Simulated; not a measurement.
Crystal: TiAu.

```xyz
2
Lattice="2.9865 0.0000 0.0000 -1.4932 2.5864 0.0000 0.0000 0.0000 4.5540" Properties=species:S:1:pos:R:3 pbc="T T T"
Au    0.0000    1.7242    2.2770
Ti    0.0000    0.0000    0.0000
```

Measurements of this composition are mostly on another form, of space group No. 51.

* Program: an electronic-structure code
* Task: relaxation of cell and atoms
* Functional: HSE06
* Potentials or basis: built-in PAW
* Cutoff: 420 eV (not typed: the program's choice for these potentials)
* k mesh: 5 × 5 × 3
* Occupations: fermi-dirac, width 0.05 eV
* Spin: no spin polarisation

At the start: volume 17.59 Å³/atom.

Question: How do energy, volume and symmetry change on relaxing?

Answer: It ends after 8 steps and the volume is 16.76 Å³/atom (-4.7 %); space group P-6m2 (No. 187, to 0.05 Å).

The path:
```
step  energy change (eV)  largest force (eV/Å)  volume (Å³)
   1              0.0000                0.0000        35.18
   2             -0.0201                0.0000        34.06
   3             -0.0359                0.0000        33.41
   4             -0.0436                0.0000        32.81
   5             -0.0498                0.0000        33.31
   6             -0.0509                0.0000        33.53
   7             -0.0509                0.0000        33.52
   8             -0.0500                0.0000        33.52
```

Final structure:
```xyz
2
Lattice="2.8595 0.0000 0.0000 -1.4297 2.4764 0.0000 0.0000 0.0000 4.7341" Properties=species:S:1:pos:R:3 pbc="T T T"
Au    0.0000    1.6509    2.3671
Ti    0.0000    0.0000    0.0000
```

Caveat: the k mesh is coarse (spacing up to 0.49 Å⁻¹), so the values aren't converged, least of all with exact exchange; the plane-wave basis is chosen anew once the cell has moved, so the energies of steps on either side of that aren't comparable; the PAW data sets come from PBE, with cores solved anew for the run's functional, which leaves a small shift of forces and pressure.

Timing: the HSE06 cell relaxation behind this (2 atoms in its input) took 54 s (wall time) on one NVIDIA H100 GPU, with 2 threads of AMD EPYC 7R13 (Zen 3). The host was shared, and the program was a development build.
